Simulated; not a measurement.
## Band structure of ZnAg

```xyz
2
Lattice="3.1560 0.0000 0.0000 0.0000 3.1560 0.0000 0.0000 0.0000 3.1560" Properties=species:S:1:pos:R:3 pbc="T T T"
Zn    1.5780    1.5780    1.5780
Ag    0.0000    0.0000    0.0000
```

Atom numbers follow the list: Zn1, Ag2.

Conventional cell: a = 3.156 Å, b = 3.156 Å, c = 3.156 Å, α = 90.00°, β = 90.00°, γ = 90.00°. Zn (atom 1) has 8 Ag at 2.73 Å as nearest neighbours. Around Ag (atom 2) lie 8 Zn at 2.73 Å.

The cell is COD entry 9008800, as deposited and not checked against the literature; nothing was relaxed.

Computed with an electronic-structure code, DFT, r2SCAN, all-electron LAPW, scalar-relativistic.

Numerical set-up: a Γ-centred 12×12×12 k mesh, Fermi–Dirac smearing of 0.03 eV, basis error target 0.25 meV/atom, no spin polarisation.

Points in fractions of the reciprocal vectors of this cell: Γ (0, 0, 0), X (0, 0.5, 0), M (0.5, 0.5, 0), R (0.5, 0.5, 0.5). The path runs Γ–X–M–Γ–R–X–R–M. Energies are in eV from the Fermi level; (×n) counts levels within 4 meV of each other, which need not be degenerate by symmetry.

Task: Is there a gap?

Result: none: with an odd electron count and no spin polarisation the bands can't all be full, a metal in this set-up (in compounds, spin order or a distortion in a larger cell can open a gap).

Task: List the levels between -8 and 4.5 eV at the symmetry points.

Result: 
Γ: -7.60 (×3), -5.72 (×2), -4.55 (×3)
X: -7.88, -7.85, -7.62 (×2), -7.46, -6.71, -6.00, -5.37 (×2), -5.31, -4.69, -2.73
M: -7.89 (×2), -7.31, -6.50, -5.38, -4.76 (×2), -4.20, -1.64 (×2), 1.58, 2.43
R: -7.87 (×3), -7.30 (×2), -6.50 (×3), -4.17 (×2), 2.07, 4.35 (×3)

Cost: the run behind this (2 atoms in its input) took 35 s of wall time on one thread of AMD EPYC 7R43 (Zen 3), with a peak memory of 0.66 GiB. The command was `dft run input.yaml --threads 1 --pin off --max-ram 2048MiB --backend cpu --events-out ev --progress --plain --runs-dir out`. The host was shared, and the program was a development build.
